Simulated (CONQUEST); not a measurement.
# Ti3AlN (Pm-3m) in CONQUEST: settings compared

The runs below take Ti3AlN through band structure, density of states, with WC, PBE+D2.

All numbers are computed with CONQUEST 1.3; they aren't measurements. Logs are shortened: lines on timing, memory, paths and dates and some standing lists are left out, and cuts for length are marked.

## Step 1: The undisturbed crystal

It takes space group Pm-3m (No. 221, cubic). The conventional cell has a = 4.117 Å, b = 4.117 Å, c = 4.117 Å, α = 90.00°, β = 90.00°, γ = 90.00°. Around Ti (site symmetry 4/mmm) lie 2 N at 2.06 Å. Around Al (site symmetry m-3m) lie 12 Ti at 2.91 Å. N (site symmetry m-3m) has 6 Ti at 2.06 Å as nearest neighbours.

The cell comes from a database or a generator and needn't be the stable form of this composition.

## Step 2: Band structure, WC (volume scaled by 0.8)

Conquest_input reads:

```
IO.Title Ti3AlN
IO.Coordinates coords.dat
IO.FractionalAtomicCoords T
IO.Iprint 2
IO.Iprint_init 1
General.NumberOfSpecies 3
General.PseudopotentialType hamann
General.FunctionalType 104
General.DifferentFunctional T
AtomMove.TypeOfRun static
AtomMove.FullStress T
Grid.GridCutoff 150
DM.SolutionMethod diagon
Diag.MPMesh F
Diag.kT 0.00183747
minE.SCTolerance 1e-6
Diag.SmearingType 1
Diag.MPOrder 1
SC.MaxIters 100
minE.SelfConsistent F
General.LoadRho T
Diag.KspaceLines T
Diag.NumKptLines 6
Diag.NumKpts 6
IO.writeDOS T
%block ChemicalSpeciesLabel
1 47.880 Ti
2 26.980 Al
3 14.010 N
%endblock
%block Diag.KpointLines
0.000000 0.000000 0.000000
0.000000 0.500000 0.000000
0.000000 0.500000 0.000000
0.500000 0.500000 0.000000
0.500000 0.500000 0.000000
0.000000 0.000000 0.000000
0.000000 0.000000 0.000000
0.500000 0.500000 0.500000
0.500000 0.500000 0.500000
0.000000 0.500000 0.000000
0.500000 0.500000 0.000000
0.500000 0.500000 0.500000
%endblock
```

coords.dat reads:

```
    7.2223295680     0.0000000000     0.0000000000
    0.0000000000     7.2223295680     0.0000000000
    0.0000000000     0.0000000000     7.2223295680
5
  0.5000000000   0.5000000000   0.0000000000 1 T T T
  0.0000000000   0.5000000000   0.5000000000 1 T T T
  0.5000000000   0.0000000000   0.5000000000 1 T T T
  0.0000000000   0.0000000000   0.0000000000 2 T T T
  0.5000000000   0.5000000000   0.5000000000 3 T T T
```

Conquest_input (of the self-consistent run) reads:

```
IO.Title Ti3AlN
IO.Coordinates coords.dat
IO.FractionalAtomicCoords T
IO.Iprint 2
IO.Iprint_init 1
General.NumberOfSpecies 3
General.PseudopotentialType hamann
General.FunctionalType 104
General.DifferentFunctional T
AtomMove.TypeOfRun static
AtomMove.FullStress T
Grid.GridCutoff 150
DM.SolutionMethod diagon
Diag.MPMesh T
Diag.GammaCentred T
Diag.MPMeshX 6
Diag.MPMeshY 6
Diag.MPMeshZ 6
Diag.kT 0.00183747
minE.SCTolerance 1e-6
Diag.SmearingType 1
Diag.MPOrder 1
SC.MaxIters 100
IO.AtomChargeOutput T
IO.DumpChargeDensity T
%block ChemicalSpeciesLabel
1 47.880 Ti
2 26.980 Al
3 14.010 N
%endblock
```

Potentials or basis: PseudoDojo NC PBEsol, DZ, grid cutoff 150 Ha.

Launch:

```bash
Conquest   # self-consistent run
Conquest   # the run along the path, in the same folder
```

The program printed:

```text
Simulation cell dimensions:     7.2223 a0 x     7.2223 a0 x     7.2223 a0

      Atomic coordinates (a0)
         Atom         X         Y         Z  Species
            1    3.6112    3.6112    0.0000        1
            2    0.0000    3.6112    3.6112        1
            3    3.6112    0.0000    3.6112        1
            4    0.0000    0.0000    0.0000        2
            5    3.6112    3.6112    3.6112        3
    Using
        This calculation includes non-local pseudopotentials,
         with a maximum core radius of      8.23709393

    Job title: Ti3AlN
    Job to be run: static calculation

    Ground state search:
      Support functions represented with PAO basis
      1:1 PAO to SF mapping
      Non-spin-polarised electrons
      Solving for the K matrix using diagonalisation
      Using order  1 Methfessel-Paxton smearing

    Integration grid size:     40 x   40 x   40

    Integration grid spacing:  0.181 a0 x 0.181 a0 x 0.181 a0

    Number of species:  3
    --------------------------------------------------------
    |   #  mass (au)  Charge (e)  SF Rad (a0)  NSF  Label  |
    --------------------------------------------------------
    |   1     47.880      12.000        8.486   16  Ti     |
    |   2     26.980       3.000        8.486    8  Al     |
    |   3     14.010       5.000        5.778    8  N      |
    --------------------------------------------------------

    The functional used will be GGA WC

           radial cut-off to be used is taken to be max PAO cut-off radius for this species:    8.226919

           greatest ang. mom. for making density from PAOs:  2

           radial cut-off to be used is taken to be max PAO cut-off radius for this species:    8.237094

           greatest ang. mom. for making density from PAOs:  1

           radial cut-off to be used is taken to be max PAO cut-off radius for this species:    5.483972

           greatest ang. mom. for making density from PAOs:  1
    Minimum blocs/proc is     1000. Maximum blocs/proc is     1000
    set_atom_dens: In set_atomic_density, electrons :      44.000000000000
 matrix_size & matrix_size_padH =           64          64

    Screened ion int: energy:    -142.802867919225 Ha

          Harris-Foulkes Energy            :      -190.752742148734029 Ha
          GroundState Energy (kT --> 0)    :      -190.752781728770771 Ha
          Free Energy (E-TS)               :      -190.752801518789141 Ha
          DFT Total Energy                 :      -190.863151200482662 Ha
          Total number of electrons        :        44.000005762717549
      | Number of electrons      =        44.000006
      |* band energy as 2Tr[K.H] =       -51.763541488381165 Ha
      |  screened ion-ion energy =      -142.802867919224610 Ha
      |  Ha correction           =         0.132374085241721 Ha
      |  XC correction           =         3.681293173630018 Ha
      | GS Energy with kT -> 0   =      -190.752781728770771 Ha
      | Free Energy as E-TS      =      -190.752801518789141 Ha
      |* Harris-Foulkes energy   =      -190.752742148734029 Ha
      |* DFT total energy        =      -190.863151200482662 Ha
      |  estimated accuracy      =         0.110409051748633 Ha
    get_E_and_F: Change in energy during last step of electronic optimisation:  0.00000E+00

    BIBLIOGRAPHY: Please consider citing the following references in the conquest.bib file

    CONQUEST:         Bowler2002pt, Miyazaki2004, Nakata2020
    Basis:            Bowler2019
    DM:               Bowler:2006xr
    Pseudopotentials: Hamann2013, Bowler2019
    XC functional:    Wu2006

    Warnings written to file Conquest_warnings; please check
```

Wall time 7.3 s (1 thread of AMD EPYC 9R45 (Zen 5), shared host); peak memory 0.58 GiB.

Results:

```yaml
Band_gap_along_the_path: none (metal or under the smearing width)
```

Levels at the corners of the path, in eV from the Fermi level:
| point | band 18 | band 19 | band 20 | band 21 | band 22 | band 23 | band 24 | band 25 | band 26 | band 27 |
| --- | --- | --- | --- | --- | --- | --- | --- | --- | --- | --- |
| Γ | -2.72 | -2.72 | -2.60 | -2.60 | -2.60 | 1.58 | 1.58 | 1.58 | 2.09 | 2.09 |
| X | -4.86 | -2.29 | -2.29 | -1.97 | -1.02 | 0.53 | 0.63 | 1.70 | 1.70 | 2.15 |
| M | -3.46 | -3.46 | -2.53 | -0.12 | -0.12 | 0.11 | 0.11 | 1.28 | 1.55 | 2.34 |
| Γ | -2.72 | -2.72 | -2.60 | -2.60 | -2.60 | 1.58 | 1.58 | 1.58 | 2.09 | 2.09 |
| R | -1.67 | -1.67 | -1.67 | -0.48 | -0.48 | -0.48 | 0.21 | 0.21 | 0.21 | 2.34 |
| X | -4.86 | -2.29 | -2.29 | -1.97 | -1.02 | 0.53 | 0.63 | 1.70 | 1.70 | 2.15 |
| M | -3.46 | -3.46 | -2.53 | -0.12 | -0.12 | 0.11 | 0.11 | 1.28 | 1.55 | 2.34 |
| R | -1.67 | -1.67 | -1.67 | -0.48 | -0.48 | -0.48 | 0.21 | 0.21 | 0.21 | 2.34 |

Caveat: the atomic basis is small; the basis of atomic orbitals isn't converged, which shifts pressures, moduli and gaps.

## Step 3: Band structure, PBE+D2 (atoms moved at random, drawn with an rms of 0.05 Å)

Changes to Conquest_input since step 2:

```diff
@@ -7,4 +7,4 @@
 General.PseudopotentialType hamann
-General.FunctionalType 104
-General.DifferentFunctional T
+General.DistanceUnits A
+General.DFT_D2 T
 AtomMove.TypeOfRun static
@@ -16,4 +16,2 @@
 minE.SCTolerance 1e-6
-Diag.SmearingType 1
-Diag.MPOrder 1
 SC.MaxIters 100
```

coords.dat reads:

```
    4.1170085870     0.0000000000     0.0000000000
    0.0000000000     4.1170085870     0.0000000000
    0.0000000000     0.0000000000     4.1170085870
5
  0.4817430000   0.4989730000   0.9974840000 1 T T T
  0.9951510000   0.5027150000   0.5080060000 1 T T T
  0.4970120000   0.9939110000   0.5050920000 1 T T T
  0.0050960000   0.9993290000   0.0080310000 2 T T T
  0.5035070000   0.5073400000   0.4926710000 3 T T T
```

Changes to Conquest_input (of the self-consistent run) since step 2:

```diff
@@ -7,4 +7,4 @@
 General.PseudopotentialType hamann
-General.FunctionalType 104
-General.DifferentFunctional T
+General.DistanceUnits A
+General.DFT_D2 T
 AtomMove.TypeOfRun static
@@ -20,4 +20,2 @@
 minE.SCTolerance 1e-6
-Diag.SmearingType 1
-Diag.MPOrder 1
 SC.MaxIters 100
```

Potentials or basis: PseudoDojo NC PBE, DZP, grid cutoff 150 Ha.

Launch:

```bash
Conquest   # self-consistent run
Conquest   # the run along the path, in the same folder
```

It took 11 s on 1 thread of AMD EPYC 9R45 (Zen 5), shared host; peak memory 0.91 GiB.

Results (log left out):

```
Band gap along the path : none (metal or under the smearing width)
```

Levels at the corners of the path, in eV from the Fermi level:
```csv
point,band 18,band 19,band 20,band 21,band 22,band 23,band 24,band 25,band 26,band 27
Γ,-2.10,-2.09,-1.82,-1.81,-1.76,1.17,1.21,1.23,1.57,1.62
X,-4.22,-1.80,-1.78,-1.30,-0.82,0.48,0.51,1.33,1.36,1.65
M,-2.89,-2.89,-1.89,-0.10,-0.08,0.17,0.18,0.75,1.21,1.61
Γ,-2.10,-2.09,-1.82,-1.81,-1.76,1.17,1.21,1.23,1.57,1.62
R,-1.76,-1.75,-1.75,-0.39,-0.38,-0.36,0.25,0.26,0.26,1.74
X,-4.22,-1.80,-1.78,-1.30,-0.82,0.48,0.51,1.33,1.36,1.65
M,-2.89,-2.89,-1.89,-0.10,-0.08,0.17,0.18,0.75,1.21,1.61
R,-1.76,-1.75,-1.75,-0.39,-0.38,-0.36,0.25,0.26,0.26,1.74
```

Caveat: the log labels positions in bohr as Å; the basis of atomic orbitals isn't converged, which shifts pressures, moduli and gaps.

## Step 4: Density of states, PBE+D2 (atoms moved at random, drawn with an rms of 0.02 Å)

Conquest_input reads:

```
IO.Title Ti3AlN
IO.Coordinates coords.dat
IO.FractionalAtomicCoords T
IO.Iprint 2
IO.Iprint_init 1
General.NumberOfSpecies 3
General.PseudopotentialType hamann
General.DistanceUnits A
General.DFT_D2 T
AtomMove.TypeOfRun static
AtomMove.FullStress T
Grid.GridCutoff 100
DM.SolutionMethod diagon
Diag.MPMesh T
Diag.GammaCentred T
Diag.MPMeshX 6
Diag.MPMeshY 6
Diag.MPMeshZ 6
Diag.kT 0.00734986
minE.SCTolerance 1e-6
Diag.SmearingType 1
Diag.MPOrder 2
SC.MaxIters 100
IO.AtomChargeOutput T
IO.writeDOS T
IO.write_proj_DOS T
%block ChemicalSpeciesLabel
1 47.880 Ti
2 26.980 Al
3 14.010 N
%endblock
```

coords.dat reads:

```
    4.1170085870     0.0000000000     0.0000000000
    0.0000000000     4.1170085870     0.0000000000
    0.0000000000     0.0000000000     4.1170085870
5
  0.4990600000   0.4990600000   0.0006980000 1 T T T
  0.0003690000   0.4982130000   0.4999550000 1 T T T
  0.5026940000   0.0004960000   0.5003790000 1 T T T
  0.9990190000   0.9960910000   0.0005210000 2 T T T
  0.5020550000   0.5010680000   0.5014740000 3 T T T
```

Conquest_input (lines added for PostProcessCQ) reads:

```
Process.Job pdos
Process.min_DOS_E -0.8634
Process.max_DOS_E 0.1366
Process.sigma_DOS 0.002
Process.n_DOS 501
Process.pDOS_l_resolved T
```

Potentials or basis: PseudoDojo NC PBE, DZP, grid cutoff 100 Ha.

Launch:

```bash
Conquest
PostProcessCQ   # after the lines are added to Conquest_input
```

The program printed:

```text
Simulation cell dimensions:     4.1170 A  x     4.1170 A  x     4.1170 A

      Atomic coordinates (A )
         Atom         X         Y         Z  Species
            1    3.8827    3.8827    0.0054        1
            2    0.0029    3.8761    3.8897        1
            3    3.9110    0.0039    3.8930        1
            4    7.7724    7.7496    0.0041        2
            5    3.9060    3.8983    3.9015        3

WARNING: matrix size is a prime number      83

WARNING: prime: set block_size_c = block_size_r = 1

         Monkhorst-Pack mesh:   6 x   6 x   6 gamma-centred
        This calculation includes non-local pseudopotentials,
         with a maximum core radius of      8.23709393

    Job title: Ti3AlN
    Job to be run: static calculation

    Ground state search:
      Support functions represented with PAO basis
      1:1 PAO to SF mapping
      Non-spin-polarised electrons
[... 107 lines left out ...]
    PulayMixSC: Pulay iteration    11 residual:              0.83103E-05
          Harris-Foulkes Energy            :      -190.955548138267233 Ha
          GroundState Energy (kT --> 0)    :      -190.955454935205182 Ha
          Free Energy (E-TS)               :      -190.955423867517823 Ha
          DFT Total Energy                 :      -190.955547837319870 Ha
          Total number of electrons        :        44.000068200079838
    PulayMixSC: Pulay iteration    12 residual:              0.44734E-05
          Harris-Foulkes Energy            :      -190.955547976446013 Ha
          GroundState Energy (kT --> 0)    :      -190.955454791203039 Ha
          Free Energy (E-TS)               :      -190.955423729455390 Ha
          DFT Total Energy                 :      -190.955547967523529 Ha
          Total number of electrons        :        44.000068427873607
    PulayMixSC: Pulay iteration    13 residual:              0.80368E-06
    PulayMixSC: Reached SCF tolerance of  0.80368E-06 after     13 iterations
      | Number of electrons      =        44.000068
      |* band energy as 2Tr[K.H] =       -49.605165855194485 Ha
      |  screened ion-ion energy =      -145.292944652466133 Ha
      |  Ha correction           =         0.553037906145237 Ha
      |  XC correction           =         3.442830141278513 Ha
      | GS Energy with kT -> 0   =      -190.955454791203039 Ha
      | Free Energy as E-TS      =      -190.955423729455390 Ha
      |* Harris-Foulkes energy   =      -190.955547976446013 Ha
      |* DFT total energy        =      -190.955547967523529 Ha
      |  estimated accuracy      =        -0.000000008922484 Ha
    get_E_and_F: Change in energy during last step of electronic optimisation:  0.16182E-06

    BIBLIOGRAPHY: Please consider citing the following references in the conquest.bib file

    CONQUEST:         Bowler2002pt, Miyazaki2004, Nakata2020
    Basis:            Bowler2019
    DM:               Bowler:2006xr
    Pseudopotentials: Hamann2013, Bowler2019
    XC functional:    Perdew1996

    Warnings written to file Conquest_warnings; please check
```

PostProcessCQ.log:

```text
CONQUEST charge density conversion and STM image simulation

D. R. Bowler (UCL) and A. Nakata (NIMS)

  Creating projected density of states (pDOS); also generating DOS

  Calculating density of states (DOS)
    Reading k-points from eigenvalues file, not setting from input file
    Fermi level:     -0.26336 Ha   (=    -7.166 eV)
  Reading bands between   -0.100E+13Ha and    0.100E+13Ha
  Bands     1 to    83 were written out by CONQUEST
  DOS lower limit set by user:     -0.86340 Ha
  DOS upper limit set by user:      0.13660 Ha
  Sigma set by user:     0.002000 Ha
  Dividing DOS into   501 bins of width     0.002032 Ha
 iDOS_low is    11.999999997600209
  DOS between      -0.871 Ha and Ef integrates to       20.000 electrons
  DOS between      -0.871 Ha and       0.145 Ha integrates to       55.789 electrons

  Calculating projected density of states (DOS)
    Resolving in l
    Producing pDOS for all atoms in cell
  Opening block file: hilbert_make_blk.dat
  Original run on        1 processors
  Results of integrating pDOS between      -0.871 and       0.145 Ha (electrons per atom).
       Atom       Total        l=0        l=1        l=2
          1       3.742      0.211      0.685      2.846
          2       3.742      0.211      0.685      2.846
          3       3.743      0.211      0.685      2.846
          4       2.618      0.422      1.706      0.490
          5       6.154      1.842      4.219      0.093
  Integrated pDOS:      20.000 electrons
```

Run time: 2.2 min. Hardware: 1 thread of AMD EPYC 9R45 (Zen 5), shared host; peak memory 0.69 GiB.

Results:

| Quantity | Value |
| --- | --- |
| Free energy | -5196.1618 eV |
| Band gap on the k mesh | none (metal or under the smearing width) |
| Mulliken charges | Ti +0.30; Al +0.38; N -1.27 e |

States per cell in windows of 1 eV (zero at the Fermi level; states under -8 eV left out):
```tsv
from (eV)	total	Ti_d	N_p	Ti_p	Al_p	Al_d	Ti_s
-8.0	0.24	0.04	0.01	0.05	0.00	0.00	0.14
-7.0	2.96	0.58	1.35	0.55	0.05	0.05	0.29
-6.0	2.72	0.84	1.16	0.31	0.04	0.03	0.03
-5.0	2.05	0.38	1.45	0.13	0.02	0.03	0.01
-4.0	0.96	0.36	0.11	0.13	0.27	0.02	0.05
-3.0	3.22	1.58	0.08	0.45	0.91	0.11	0.07
-2.0	3.16	2.34	0.02	0.20	0.45	0.10	0.01
-1.0	2.80	2.49	0.03	0.06	0.01	0.16	0.01
0.0	5.61	4.82	0.11	0.18	0.21	0.21	0.05
1.0	5.62	5.13	0.03	0.16	0.07	0.18	0.03
2.0	4.04	3.30	0.24	0.12	0.16	0.08	0.06
3.0	5.07	3.89	0.25	0.15	0.36	0.09	0.14
4.0	2.74	1.41	0.17	0.24	0.49	0.19	0.10
5.0	3.04	1.48	0.20	0.41	0.38	0.31	0.09
6.0	1.37	0.51	0.10	0.26	0.24	0.23	0.05
7.0	2.38	0.73	0.06	0.49	0.14	0.81	0.15
```

Caveat: the log labels positions in bohr as Å; Mulliken charges move with the basis; the basis of atomic orbitals isn't converged, which shifts pressures, moduli and gaps.
